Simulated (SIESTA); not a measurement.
SnGeN2:

```xyz
8
Lattice="-2.8516 3.9019 2.5748 2.8516 -3.9019 2.5748 2.8516 3.9019 -2.5748" Properties=species:S:1:pos:R:3 pbc="T T T"
Sn    1.4656   -0.9080    3.5843
Sn    1.3928    4.8028    1.0595
Ge    1.4422    2.8677   -1.2339
Ge    1.4710    0.9817    1.2881
N     0.0312   -0.0284    2.1144
N     2.8270   -0.0420    2.0155
N     1.4992    2.7515    2.0443
N     1.4051    1.1411   -0.4803
```

The cell comes from a database or a generator and needn't be the stable form of this composition.

The cell isn't the ideal one: atoms moved at random, drawn with an rms of 0.05 Å.

Base run:

| Item | Value |
| --- | --- |
| Program | SIESTA 5.4.2 |
| Functional | PBE |
| Potentials or basis | PseudoDojo 0.4 standard (PBE files) |
| Basis | DZP (energy shift 0.003 Ry; two zetas on semicore shells) |
| Grid cutoff | 800 Ry |
| Energy shift | 0.003 Ry |
| k mesh | 7 × 7 × 7 |
| Occupations | fermi-dirac, width 0.05 eV |
| Spin | no spin polarisation |

Its results: band gap on the k mesh 0.83 eV, indirect (least direct gap 1.59 eV); pressure 5.3 GPa; largest force 1.907 eV/Å.

Problem. The run is repeated on the same cell with these changes: functional from PBE to PBEsol; potentials or basis from PseudoDojo 0.4 standard (PBE files) to PseudoDojo 0.4 standard (PBEsol files). What comes out?

Solution. Band gap on the k mesh 0.78 eV, indirect (least direct gap 1.56 eV); pressure 0.5 GPa; largest force 1.834 eV/Å.

Caveats: spin-orbit coupling is left out, which moves the levels of the heavy elements; an odd mesh through Γ misses points on the zone boundary, where band edges often lie; the basis of atomic orbitals isn't converged, which shifts pressures, moduli and gaps.

Wall time of the runs with 8 atoms in the input: PBE single point, 5.5 min on one thread of Arm Neoverse V1; PBEsol single point, 6.4 min on one thread of Intel Xeon Platinum 8375C (Ice Lake). Launch command: `siesta SnGeN2.fdf > SnGeN2.out 2>&1`. The times give a sense of scale, and aren't a controlled comparison. The hosts were shared, so the times are rough.
